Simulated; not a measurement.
LaSb:

```
La Sb
1.0
     0.00000    3.24500    3.24500
     3.24500    0.00000    3.24500
     3.24500    3.24500    0.00000
La Sb
1 1
Direct
  0.00000 0.00000 0.00000
  0.50000 0.50000 0.50000
```

Base run:

* Program: an electronic-structure code
* Functional: RPBE
* Potentials or basis: built-in PAW
* Cutoff: 420 eV (not typed: the program's choice for these potentials)
* k mesh: 7 × 7 × 7
* Occupations: fermi-dirac, width 0.05 eV
* Spin: no spin polarisation

Its results: band gap on the k mesh none (metal or under the smearing width); pressure 3.0 GPa.

After a change of settings the same cell gave: band gap on the k mesh none (metal or under the smearing width); pressure -2.3 GPa. Which change was it?
A. functional from RPBE to r2SCAN; cutoff from 420 eV (not typed: the program's choice for these potentials) to 500 eV (not typed: the program's choice for these potentials)
B. functional from RPBE to revPBE
C. functional from RPBE to LDA
D. functional from RPBE to BLYP

C.

LDA binds more tightly than RPBE, so the same cell stands under less pressure.

Caveats: spin-orbit coupling is left out, which moves the levels of the heavy elements; the PAW data sets come from PBE, with cores solved anew for the run's functional, which leaves a small shift of forces and pressure.

Runs at the PBE level aren't shown here.

Timing: 6 timed runs behind this (inputs of 2 atoms) took 2.1 to 22 s of wall time each (median 2.9 s), on 2 threads of AMD EPYC 7571 or Intel Xeon Platinum 8488C (Sapphire Rapids). Of these: revPBE band structure, 2.1 s; RPBE band structure, 2.5 s; LDA band structure, 3.3 s; BLYP band structure, 8.7 s; r2SCAN band structure, 22 s. Each time covers all that its run computed. The hosts were shared, and the program was a development build.
